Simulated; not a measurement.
TaRu:

```
Ta Ru
1.0
     3.18700    0.00000    0.00000
     0.00000    3.18700    0.00000
     0.00000    0.00000    3.18700
Ta Ru
1 1
Direct
  0.50000 0.50000 0.50000
  0.00000 0.00000 0.00000
```

Base run:

```yaml
Program: an electronic-structure code
Functional: r2SCAN
Potentials_or_basis: all-electron LAPW, scalar-relativistic
Cutoff: 271 eV
Density_cutoff: 1083 eV
Basis_error_allowed: 0.001 eV/atom
k_mesh: 8 × 8 × 8
Occupations: fermi-dirac, width 0.05 eV
Spin: no spin polarisation
```

Its results: pressure -7.3 GPa.

Q: After a change of settings the same cell gave: pressure -15.7 GPa. Which change was it?
A. functional from r2SCAN to PBEsol; potentials or basis from all-electron LAPW, scalar-relativistic to all-electron PAW datasets made for the crystal
B. functional from r2SCAN to LDA
C. functional from r2SCAN to PBEsol; potentials or basis from all-electron LAPW, scalar-relativistic to all-electron LAPW, inner shells corrected to Dirac's equation
D. functional from r2SCAN to PBEsol

A: B.

Not every run made on this cell is shown here.

Cost: 7 timed runs behind this (inputs of 2 atoms) took 20 to 62 s of wall time each (median 32 s), on one thread of Arm Neoverse V1 or Intel Xeon at 2.5 GHz (Skylake/Cascade Lake). The hosts were shared, so the times are rough. The program was a development build.
